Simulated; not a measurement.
# Band structure of InSb

```
In Sb
1.0
     0.00000    3.23910    3.23910
     3.23910    0.00000    3.23910
     3.23910    3.23910    0.00000
In Sb
1 1
Direct
  0.00000 0.00000 0.00000
  0.75000 0.75000 0.75000
```

Atoms are numbered in the order listed.

The cell is COD entry 9008853, as deposited and not checked against the literature; nothing was relaxed.

No spin–orbit coupling, which matters for the heavy atoms here.

Level of theory: DFT, PBE, all-electron LAPW, scalar-relativistic.

Numerical set-up: a Γ-centred 10×10×10 k mesh, Fermi–Dirac smearing of 0.03 eV, basis error target 0.25 meV/atom, no spin polarisation.

Points in fractions of the reciprocal vectors of this cell: Γ (0, 0, 0), X (-0.5, -0.5, 0), U (-0.375, -0.375, 0.25), K (-0.375, 0, 0.375), L (0, 0, 0.5), W (-0.5, -0.25, 0.25). The path joins them by straight lines in the order Γ–X–U–K–Γ–L–W–X; legs that retrace an earlier one aren't tabulated. Energies are in eV from the Fermi level.

Problem. List the levels at X between -14 and 2.5 eV.

Solution. -8.77, -5.93, -2.28 (×2), 1.31, 1.33.

Problem. List the levels at U between -14 and 2.5 eV.

Solution. -8.81, -5.79, -3.14, -1.94, 1.60.

Problem. List the levels at K between -14 and 2.5 eV.

Solution. -8.81, -5.79, -3.14, -1.94, 1.60.

Problem. What is the band gap?

Solution. None at this level of theory (metallic, semimetallic, or a small gap that the functional closes).

Run time: a run of the calculation behind this (2 atoms in its input) took 39 s of wall time on one thread of Intel Xeon Platinum 8488C (Sapphire Rapids), with a peak memory of 0.48 GiB. The command was `dft run input.yaml --threads 1 --pin off --max-ram 2048MiB --backend cpu --events-out ev --progress --plain --runs-dir out`. The host was shared with other jobs. The program was a development build.
